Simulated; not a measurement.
# GaP: the effect of target pressure

Crystal: GaP.

```
Ga P
1.0
     3.84172    0.00000    0.00000
    -1.92086    3.32703    0.00000
     0.00000    0.00000    6.33293
Ga P
2 2
Direct
  0.33333 0.66667 0.00005
  0.66667 0.33333 0.50005
  0.33333 0.66667 0.37395
  0.66667 0.33333 0.87395
```

Measurements of this composition are mostly on another form, of space group No. 216.

Alike in all runs:

```yaml
Program: an electronic-structure code
Task: relaxation of cell and atoms
Functional: PBEsol
Potentials_or_basis: all-electron LAPW, scalar-relativistic
Basis_error_allowed: 0.002 eV/atom
k_mesh: 8 × 8 × 4
Occupations: fermi-dirac, width 0.05 eV
Spin: no spin polarisation
```

Each run relaxes the cell or the atoms first.

```csv
target pressure,relaxed volume (Å³/atom),gap on the mesh (eV)
0 GPa,20.09,1.29
5 GPa,?,?
10 GPa,18.26,1.25
20 GPa,17.04,1.11
30 GPa,16.13,0.99
```

What does the run with target pressure 5 GPa give?

Relaxed volume 19.07 Å³/atom; gap on the mesh 1.32 eV.

Worked out: In Murnaghan's law V^(-B') rises as a straight line in P. The other rows fit best with B' = 3.9, V0 = 20.09 Å³/atom and B0 = 86 GPa, which gives 19.07 Å³/atom at 5 GPa, against the run's 19.07. A parabola through the other rows of the gap on the mesh, of slope -0.0064 eV per GPa there, gives 1.27 eV, against the run's 1.32.

Caveats: the volume moved by over 15 % (some runs).

A k mesh can miss the band edges.

Cost: 5 timed runs behind this (PBEsol cell relaxation; inputs of 4 atoms) took 46 to 94 s of wall time each (median 64 s), on 2 threads of Arm Neoverse V2. Launch command: `dft run input.yaml --threads 2 --pin off --max-ram 8192MiB --backend cpu --events-out ev --progress --plain --runs-dir out`. The hosts were shared, so the times are rough. The program was a development build.
